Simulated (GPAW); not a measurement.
# HfPbO3 (Pm-3m) in GPAW: further runs

One crystal, HfPbO3, is run at these levels: PBE; tasks: dielectric tensor.

All numbers are computed with GPAW 26.7.0; they aren't measurements. Logs are shortened: lines on timing, memory, paths and dates and some standing lists are left out, and cuts for length are marked. The log counts tension as positive stress, the text compression.

### 1 The crystal as given

The structure is cubic, space group Pm-3m (No. 221). Conventional cell: a = 4.155 Å, b = 4.155 Å, c = 4.155 Å, α = 90.00°, β = 90.00°, γ = 90.00°. Around Pb (site symmetry m-3m) lie 12 O at 2.94 Å. Hf (site symmetry m-3m) has 6 O at 2.08 Å as nearest neighbours. O (site symmetry 4/mmm) has 2 Hf at 2.08 Å as nearest neighbours.

The cell comes from a database or a generator and needn't be the stable form of this composition.

### 2 Dielectric tensor, PBE

The input, run.py:

```python
import numpy as np
from ase import Atoms
from ase.dft.bandgap import bandgap
from ase.io import write
from gpaw import GPAW, PW
from gpaw.response.df import DielectricFunction

atoms = Atoms(['Pb', 'Hf', 'O', 'O', 'O'],
              cell=[[4.155481, 0.0, 0.0],
                    [0.0, 4.155481, 0.0],
                    [0.0, 0.0, 4.155481]],
              scaled_positions=[[0.0, 0.0, 0.0],
                                [0.5, 0.5, 0.5],
                                [0.5, 0.5, 0.0],
                                [0.5, 0.0, 0.5],
                                [0.0, 0.5, 0.5]],
              pbc=True)

calc = GPAW(mode=PW(600),
            xc='PBE',
            kpts={'size': (5, 5, 5), 'gamma': True},
            occupations={'name': 'fermi-dirac', 'width': 0.001},
            nbands=38,
            convergence={'density': 1e-06},
            maxiter=150,
            txt='gpaw.txt')
atoms.calc = calc
energy = atoms.get_potential_energy()
calc.write('gs.gpw')
write('result.traj', atoms)
print(f'Energy: {energy:.6f} eV')
print('Fermi level:', round(calc.get_fermi_level(), 4), 'eV')
print(f'Gap: {bandgap(calc)[0]:.4f} eV, direct: {bandgap(calc, direct=True)[0]:.4f} eV')

for size in [(7, 7, 7)]:
    name = 'x'.join(str(n) for n in size)
    dense = calc.fixed_density(kpts={'size': size, 'gamma': True},
                               nbands=68, convergence={'bands': 62, 'eigenstates': 1e-7},
                               update_fermi_level=True, txt=f'dense-{name}.txt')
    dense.write(f'{name}.gpw', mode='all')
    df = DielectricFunction(f'{name}.gpw', frequencies=np.array([0.0]), hilbert=False, eta=0.001,
                            ecut=80, nbands=62, intraband=False, txt=f'df-{name}.txt')
    for xc in ['RPA']:
        for direction in ['x', 'y', 'z', [0, 1, 1], [1, 0, 1], [1, 1, 0]]:
            e0, e = df.get_macroscopic_dielectric_constant(xc=xc, direction=direction)
            print(f'{name} {xc} {direction}: {e0:.4f} without, {e:.4f} with local fields')
```

Potentials or basis: GPAW PAW data sets (gpaw-data 1.2.1), pw.

Started as:

```bash
> OMP_NUM_THREADS=1 python run.py
```

gpaw.txt:

```text
__  _  _
 | _ |_)|_||  |
 |__||  | ||/\| - 26.7.0

Input parameters:
  mode=PW(ecut=600.0),
  convergence={'density': 1e-06},
  kpts=MonkhorstPack(size=(5, 5, 5), gamma=True),
  maxiter=150,
  nbands=38,
  occupations=Occupations(name='fermi-dirac', width=0.001),
  xc=XC(name='PBE')

Diagonalizing LCAO Hamiltonian
Converting LCAO to pw mode
    .---------.
   /|         |
  / |         |
 *  |         |
 |O |  Hf     |
 |  .---------.
 | /  O      /
 |/    O    /
 Pb--------*

Atoms  # Å, Bohr magnetons
|   | symbol |        x |        y |        z |    initial magnetic moments |
|---|--------|----------|----------|----------|-----------------------------|
| 0 |     Pb | 0.000000 | 0.000000 | 0.000000 | ( 0.0000,  0.0000,  0.0000) |
| 1 |     Hf | 2.077740 | 2.077740 | 2.077740 | ( 0.0000,  0.0000,  0.0000) |
| 2 |      O | 2.077740 | 2.077740 | 0.000000 | ( 0.0000,  0.0000,  0.0000) |
| 3 |      O | 2.077740 | 0.000000 | 2.077740 | ( 0.0000,  0.0000,  0.0000) |
| 4 |      O | 0.000000 | 2.077740 | 2.077740 | ( 0.0000,  0.0000,  0.0000) |

Unit cell  # Å
| periodic |        x |        y |        z |  lengths |    angles |
|----------|----------|----------|----------|----------|-----------|
|      yes | 4.155481 | 0.000000 | 0.000000 | 4.155481 | 90.000000 |
|      yes | 0.000000 | 4.155481 | 0.000000 | 4.155481 | 90.000000 |
|      yes | 0.000000 | 0.000000 | 4.155481 | 4.155481 | 90.000000 |

Number of symmetries: 48
Symmetry operations  # r_c * U_cc + t_c -> r_c
|    | kind |            matrix            |
|----|------|------------------------------|
|  0 |  E   |  1, 0, 0,  0, 1, 0,  0, 0, 1 |
|  1 |  σ   |  1, 0, 0,  0, 1, 0,  0, 0,-1 |
|  2 |  σ   |  1, 0, 0,  0, 0, 1,  0, 1, 0 |
|  3 |  C4  |  1, 0, 0,  0, 0, 1,  0,-1, 0 |
|  4 |  C4  |  1, 0, 0,  0, 0,-1,  0, 1, 0 |
|  5 |  σ   |  1, 0, 0,  0, 0,-1,  0,-1, 0 |
|  6 |  σ   |  1, 0, 0,  0,-1, 0,  0, 0, 1 |
|  7 |  C2  |  1, 0, 0,  0,-1, 0,  0, 0,-1 |
|  8 |  σ   |  0, 1, 0,  1, 0, 0,  0, 0, 1 |
|  9 |  C2  |  0, 1, 0,  1, 0, 0,  0, 0,-1 |
| 10 |  C3  |  0, 1, 0,  0, 0, 1,  1, 0, 0 |
| 11 |  S6  |  0, 1, 0,  0, 0, 1, -1, 0, 0 |
| 12 |  S6  |  0, 1, 0,  0, 0,-1,  1, 0, 0 |
| 13 |  C3  |  0, 1, 0,  0, 0,-1, -1, 0, 0 |
| 14 |  C4  |  0, 1, 0, -1, 0, 0,  0, 0, 1 |
| 15 |  S4  |  0, 1, 0, -1, 0, 0,  0, 0,-1 |
| 16 |  C3  |  0, 0, 1,  1, 0, 0,  0, 1, 0 |
| 17 |  S6  |  0, 0, 1,  1, 0, 0,  0,-1, 0 |
| 18 |  σ   |  0, 0, 1,  0, 1, 0,  1, 0, 0 |
| 19 |  C4  |  0, 0, 1,  0, 1, 0, -1, 0, 0 |
| 20 |  C2  |  0, 0, 1,  0,-1, 0,  1, 0, 0 |
| 21 |  S4  |  0, 0, 1,  0,-1, 0, -1, 0, 0 |
| 22 |  S6  |  0, 0, 1, -1, 0, 0,  0, 1, 0 |
| 23 |  C3  |  0, 0, 1, -1, 0, 0,  0,-1, 0 |
| 24 |  S6  |  0, 0,-1,  1, 0, 0,  0, 1, 0 |
| 25 |  C3  |  0, 0,-1,  1, 0, 0,  0,-1, 0 |
| 26 |  C4  |  0, 0,-1,  0, 1, 0,  1, 0, 0 |
| 27 |  σ   |  0, 0,-1,  0, 1, 0, -1, 0, 0 |
| 28 |  S4  |  0, 0,-1,  0,-1, 0,  1, 0, 0 |
| 29 |  C2  |  0, 0,-1,  0,-1, 0, -1, 0, 0 |
| 30 |  C3  |  0, 0,-1, -1, 0, 0,  0, 1, 0 |
| 31 |  S6  |  0, 0,-1, -1, 0, 0,  0,-1, 0 |
| 32 |  C4  |  0,-1, 0,  1, 0, 0,  0, 0, 1 |
| 33 |  S4  |  0,-1, 0,  1, 0, 0,  0, 0,-1 |
| 34 |  S6  |  0,-1, 0,  0, 0, 1,  1, 0, 0 |
| 35 |  C3  |  0,-1, 0,  0, 0, 1, -1, 0, 0 |
| 36 |  C3  |  0,-1, 0,  0, 0,-1,  1, 0, 0 |
| 37 |  S6  |  0,-1, 0,  0, 0,-1, -1, 0, 0 |
| 38 |  σ   |  0,-1, 0, -1, 0, 0,  0, 0, 1 |
| 39 |  C2  |  0,-1, 0, -1, 0, 0,  0, 0,-1 |
| 40 |  σ   | -1, 0, 0,  0, 1, 0,  0, 0, 1 |
| 41 |  C2  | -1, 0, 0,  0, 1, 0,  0, 0,-1 |
| 42 |  C2  | -1, 0, 0,  0, 0, 1,  0, 1, 0 |
| 43 |  S4  | -1, 0, 0,  0, 0, 1,  0,-1, 0 |
| 44 |  S4  | -1, 0, 0,  0, 0,-1,  0, 1, 0 |
| 45 |  C2  | -1, 0, 0,  0, 0,-1,  0,-1, 0 |
| 46 |  C2  | -1, 0, 0,  0,-1, 0,  0, 0, 1 |
| 47 |  i   | -1, 0, 0,  0,-1, 0,  0, 0,-1 |

BZ-sampling:
  Number of BZ points: 125
  Number of IBZ points: 10

  Monkhorst-Pack size: [5, 5, 5]
  Monkhorst-Pack shift: [0, 0, 0]

K-points  # in reciprocal-cell coordinates
|   |                                coordinates |     weight |
|---|--------------------------------------------|------------|
| 0 | (  0.00000000,   0.00000000,   0.00000000) | 0.00800000 |
| 1 | (  0.20000000,   0.00000000,   0.00000000) | 0.04800000 |
| 2 | (  0.20000000,   0.20000000,   0.00000000) | 0.09600000 |
| 3 | (  0.20000000,   0.20000000,   0.20000000) | 0.06400000 |
| 4 | (  0.40000000,   0.00000000,   0.00000000) | 0.04800000 |
| 5 | (  0.40000000,   0.20000000,   0.00000000) | 0.19200000 |
| 6 | (  0.40000000,   0.20000000,   0.20000000) | 0.19200000 |
| 7 | (  0.40000000,   0.40000000,   0.00000000) | 0.09600000 |
| 8 | (  0.40000000,   0.40000000,   0.20000000) | 0.19200000 |
| 9 | (  0.40000000,   0.40000000,   0.40000000) | 0.06400000 |

Plane wave coefficients: 2425
Cutoff: 600.0 eV

Spin-components: 1 (collinear spins)
Bands:           38
Projectors:      27
Spin-degeneracy: 2
Datatype:        complex128

Parallelization:
  kpt:    1
  domain: 1
  band:   1

Density:
  Valence electrons: 44.0
  Components: 1
  Grid points: [24 24 24]
  Charge: 0.0  # |e|

Potential:
  Grid points: [24 24 24]

species:
  Pb:
    name:    Lead
    Z:       82.0
    valence: 14
    core:    68
    charge:  0.0  # [|e|]
    compensation charges:
      type: gauss
      rc: 0.38  # [Å]
      lmax: 2
    cutoffs:
      filter: 2.36  # [Å]
      core: 2.43  # [Å]
    projectors
    | kind |    occ | energy [eV] | rcut [Å] |
    |------|--------|-------------|----------|
    |   6s |  2.000 |     -11.969 |    1.259 |
    |   6p |  2.000 |      -3.506 |    1.275 |
    |   5d | 10.000 |     -21.211 |    1.217 |
    |    s |        |      15.243 |    1.259 |
    |    p |        |      23.705 |    1.275 |
    |    d |        |       6.001 |    1.217 |

    Using partial waves for Pb as LCAO basis

  Hf:
    name:    Hafnium
    Z:       72.0
    valence: 12
    core:    60
    charge:  0.0  # [|e|]
    compensation charges:
      type: gauss
      rc: 0.41  # [Å]
      lmax: 2
    cutoffs:
      filter: 2.36  # [Å]
      core: 4.02  # [Å]
    projectors
    | kind |    occ | energy [eV] | rcut [Å] |
    |------|--------|-------------|----------|
    |   5s |  2.000 |     -66.831 |    1.397 |
    |   6s |  2.000 |      -5.097 |    1.397 |
    |   5p |  6.000 |     -35.599 |    1.307 |
    |   6p |  0.000 |      -1.401 |    1.307 |
    |   5d |  2.000 |      -2.699 |    1.334 |
    |    d |        |      24.513 |    1.334 |

    Using partial waves for Hf as LCAO basis

  O:
    name:    Oxygen
    Z:       8.0
    valence: 6
    core:    2
    charge:  0.0  # [|e|]
    compensation charges:
      type: gauss
      rc: 0.21  # [Å]
      lmax: 2
    cutoffs:
      filter: 1.17  # [Å]
      core: 0.83  # [Å]
    projectors
    | kind |    occ | energy [eV] | rcut [Å] |
    |------|--------|-------------|----------|
    |   2s |  2.000 |     -23.961 |    0.688 |
    |   2p |  4.000 |      -9.029 |    0.598 |
    |    s |        |       3.251 |    0.688 |
    |    p |        |      18.182 |    0.598 |
    |    d |        |       0.000 |    0.619 |

    Using partial waves for O as LCAO basis

Reference energy: -983283.135543  # eV

eigensolver:
  PPCG
  Converge bands: occupied
  niter=2

density mixing:
  MSR1-Mixer
  Pratt-step length: 0.05
  Maximum mixing coefficient: 0.75
  Old densities: 10
  SVD Regularization: 0.005
  Good broyden scale: 1.0
  Trust region scale: 1.0
  Backstep threshold: 4.0
  History deletion threshold: 6.0
  Fourier metric: weight=20.0, sigma=0.015

occupation numbers:
  Fermi-Dirac:
    width: 0.0010  # eV

poisson solver:
  ecut: 4800.0  # eV

xc functional:
  name: PBE with 2 nearest neighbor stencil

convergence criteria:
- Maximum integral of absolute [dens]ity change: 1e-06 electrons / valence electron
- Maximum [total energy] change in last 3 cyles: 0.0005 eV / valence electron
- Maximum integral of absolute [eigenst]ate change: 4e-08 eV^2 / valence electron
maximum number of iterations: 150

SCF iterations
|iter     | |      energy | eigst |  dens |
|---------|-|-------------|-------|-------|
|iter:   1| |  -45.519346 | +0.00 |       |
|iter:   2| |  -43.659363 | -1.46 | -0.86 |
|iter:   3| |  -39.110496 | -0.83 | -0.92 |
|iter:   4| |  -39.066782 | -2.65 | -1.49 |
|iter:   5| |  -39.060785 | -3.10 | -1.72 |
|iter:   6| |  -39.061330c| -4.80 | -2.60 |
|iter:   7| |  -39.061468c| -5.45 | -3.02 |
|iter:   8| |  -39.061469c| -7.14 | -4.00 |
|iter:   9| |  -39.061469c| -8.08c| -4.46 |
|iter:  10| |  -39.061469c| -8.72c| -5.31 |
|iter:  11| |  -39.061469c| -9.31c| -5.96 |
|iter:  12| |  -39.061469c| -9.91c| -6.69c|

Converged in 12 steps
Energy contributions relative to reference atoms: (reference = -983283.135543)

Energy contributions:
  Kinetic:          49.393122
  Coulomb:         -53.886942
  Zero:              0.237637
  External:          0.000000
  Xc:              -34.805286
  Entropy:          -0.000000
  Spinorbit:         0.000000
  ----------------------------
  Free energy:     -39.061469
  Extrapolated:    -39.061469

dipole moment: (-29.215091, -29.215091, -29.215091)  # |e|*Ang

Fermi level: 6.667
Eigenvalues  # (at kpt = [0.000, 0.000, 0.000])
| band index |      eig [eV] | occ [0-2] |
|------------|---------------|-----------|
|          0 |       -53.650 |     2.000 |
|        ... |               |           |
|         14 |         3.524 |     2.000 |
|         15 |         3.524 |     2.000 |
|         16 |         5.232 |     2.000 |
|         17 |         5.232 |     2.000 |
|         18 |         5.232 |     2.000 |
|         19 |         5.735 |     2.000 |
[... 8 lines left out ...]
|         28 |        14.533 |     0.000 |
|         29 |        14.533 |     0.000 |
|        ... |               |           |
|         37 |        24.137 |     0.000 |

Gap: 2.916 eV
Transition (v -> c):
  (s=0, k=9, n=21, [0.40, 0.40, 0.40]) -> (s=0, k=4, n=22, [0.40, 0.00, 0.00])
Direct/indirect transitions are different
Direct gap: 3.105 eV
Transition at: (s=0, k=4, n=21, [0.40, 0.00, 0.00])
# Writing to gs.gpw (mode='')
```

Wall time 1.9 min (1 thread of Arm Neoverse V1, shared host); peak memory 0.46 GiB.

What came out:

```
Free energy                             : -39.0615 eV
Band gap on the k mesh                  : 2.92 eV, indirect (least direct gap 3.11 eV)
Electronic dielectric tensor (diagonal) : 6.12
```

Electronic dielectric tensor:
```
6.12 0.00 0.00
0.00 6.12 0.00
0.00 0.00 6.12
```

Caveat: the long-wavelength limit can be off by several per cent where d states take part; spin-orbit coupling is left out, which as a rule narrows the gap of such compounds by several tenths of an eV; an odd mesh through Γ misses points on the zone boundary, where band edges often lie.

### 3 Dielectric tensor, PBE

This run uses another cell than the first one, of 14.64 Å³/atom, 1.020 times its volume.

Changes to run.py since step 2:

```diff
@@ -8,5 +8,5 @@
 atoms = Atoms(['Pb', 'Hf', 'O', 'O', 'O'],
-              cell=[[4.155481, 0.0, 0.0],
-                    [0.0, 4.155481, 0.0],
-                    [0.0, 0.0, 4.155481]],
+              cell=[[4.1830015437, 0.0, 0.0],
+                    [0.0, 4.1830015437, 0.0],
+                    [0.0, 0.0, 4.1830015437]],
               scaled_positions=[[0.0, 0.0, 0.0],
```

Potentials or basis: GPAW PAW data sets (gpaw-data 1.2.1), pw.

Started as:

```bash
> OMP_NUM_THREADS=1 python run.py
```

gpaw.txt:

```text
__  _  _
 | _ |_)|_||  |
 |__||  | ||/\| - 26.7.0

Input parameters:
  mode=PW(ecut=600.0),
  convergence={'density': 1e-06},
  kpts=MonkhorstPack(size=(5, 5, 5), gamma=True),
  maxiter=150,
  nbands=38,
  occupations=Occupations(name='fermi-dirac', width=0.001),
  xc=XC(name='PBE')

Diagonalizing LCAO Hamiltonian
Converting LCAO to pw mode
    .---------.
   /|         |
  / |         |
 *  |         |
 | O|   Hf    |
 |  .-O-------.
 | /    O    /
 |/         /
 Pb--------*

Atoms  # Å, Bohr magnetons
|   | symbol |        x |        y |        z |    initial magnetic moments |
[... 222 lines left out ...]
|iter     | |      energy | eigst |  dens |
|---------|-|-------------|-------|-------|
|iter:   1| |  -45.535722 | -0.01 |       |
|iter:   2| |  -43.657700 | -1.44 | -0.86 |
|iter:   3| |  -39.107375 | -0.81 | -0.92 |
|iter:   4| |  -39.061313 | -2.63 | -1.48 |
|iter:   5| |  -39.054477 | -3.08 | -1.72 |
|iter:   6| |  -39.054937c| -4.69 | -2.59 |
|iter:   7| |  -39.055084c| -5.38 | -3.01 |
|iter:   8| |  -39.055084c| -7.02 | -3.98 |
|iter:   9| |  -39.055085c| -8.00c| -4.43 |
|iter:  10| |  -39.055085c| -8.73c| -5.33 |
|iter:  11| |  -39.055085c| -9.26c| -5.94 |
|iter:  12| |  -39.055085c| -9.76c| -6.71c|

Converged in 12 steps
Energy contributions relative to reference atoms: (reference = -983283.135543)

Energy contributions:
  Kinetic:          43.187537
  Coulomb:         -48.658099
  Zero:              0.219062
  External:          0.000000
  Xc:              -33.803585
  Entropy:          -0.000000
  Spinorbit:         0.000000
  ----------------------------
  Free energy:     -39.055085
  Extrapolated:    -39.055085

dipole moment: (-29.407633, -29.407633, -29.407633)  # |e|*Ang

Fermi level: 6.396
Eigenvalues  # (at kpt = [0.000, 0.000, 0.000])
| band index |      eig [eV] | occ [0-2] |
|------------|---------------|-----------|
|          0 |       -53.988 |     2.000 |
|        ... |               |           |
|         14 |         3.352 |     2.000 |
|         15 |         3.352 |     2.000 |
|         16 |         5.055 |     2.000 |
|         17 |         5.055 |     2.000 |
|         18 |         5.055 |     2.000 |
|         19 |         5.506 |     2.000 |
[... 8 lines left out ...]
|         28 |        14.129 |     0.000 |
|         29 |        14.129 |     0.000 |
|        ... |               |           |
|         37 |        23.676 |     0.000 |

Gap: 2.838 eV
Transition (v -> c):
  (s=0, k=9, n=21, [0.40, 0.40, 0.40]) -> (s=0, k=4, n=22, [0.40, 0.00, 0.00])
Direct/indirect transitions are different
Direct gap: 3.070 eV
Transition at: (s=0, k=4, n=21, [0.40, 0.00, 0.00])
# Writing to gs.gpw (mode='')
```

Wall time 1.9 min (1 thread of Arm Neoverse V1, shared host); peak memory 0.46 GiB.

What came out:

- Free energy: -39.0551 eV
- Band gap on the k mesh: 2.84 eV, indirect (least direct gap 3.07 eV)
- Electronic dielectric tensor (diagonal): 6.14

Electronic dielectric tensor:
```
6.14 0.00 0.00
0.00 6.14 0.00
0.00 0.00 6.14
```

Caveat: the long-wavelength limit can be off by several per cent where d states take part; spin-orbit coupling is left out, which as a rule narrows the gap of such compounds by several tenths of an eV; an odd mesh through Γ misses points on the zone boundary, where band edges often lie.

[end of part 1 of 2]
